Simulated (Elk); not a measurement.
## RbBr under changes of volume

One of the cells (41.053 Å³/atom); the others are scaled copies at fixed shape and fractional positions:

```
CELL_PARAMETERS angstrom
0.00000 3.44970 3.44970
3.44970 0.00000 3.44970
3.44970 3.44970 0.00000
ATOMIC_POSITIONS crystal
Rb 0.00000 0.00000 0.00000
Br 0.50000 0.50000 0.50000
```

```yaml
Program: Elk 11.2.3 (patched build)
Functional: PBEsol
Potentials_or_basis: APW+lo converged
rgkmax: 10
k_mesh: 7 × 7 × 7
Occupations: fermi-dirac, width 0.05 eV
Spin: no spin polarisation
```

| volume (Å³/atom) | energy over the lowest point (meV/atom) | gap on the mesh (eV) |
| --- | --- | --- |
| 37.833 | 5.67 | 4.36 |
| 38.638 | 1.96 | 4.31 |
| 39.443 | 0.00 | 4.26 |
| 41.053 | 0.55 | 4.17 |
| 41.858 | 2.69 | 4.13 |
| 42.663 | ? | ? |

Task: What does the run at 42.663 Å³/atom give?

Result: Energy over the lowest point 5.94 meV/atom; gap on the mesh 4.09 eV.

Worked out: A Birch-Murnaghan fit of order 3 (a polynomial in V^(-2/3)) to the other rows has its minimum at 40.07 Å³/atom with B0 = V·E''(V) = 13.8 GPa and B' = 5.5. It gives 5.88 meV/atom at 42.663 Å³/atom, against the run's 5.94. A straight line through the other rows of the gap, of slope -2.28 eV per unit of ln V (its deformation potential), extrapolates to 4.08 eV, against the run's 4.09.

Energies are extrapolated to zero smearing.

Caveats: an odd mesh through Γ misses points on the zone boundary, where band edges often lie (some runs). Spin-orbit coupling on Br, Rb is left out.

Run times: 6 timed runs behind this (PBEsol equation of state; inputs of 2 atoms) took 21 to 24 s of wall time each (median 22 s), on 4 threads of Intel Xeon Platinum 8488C (Sapphire Rapids). Launch command: `OMP_NUM_THREADS=4 elk`. The hosts were shared with other jobs.
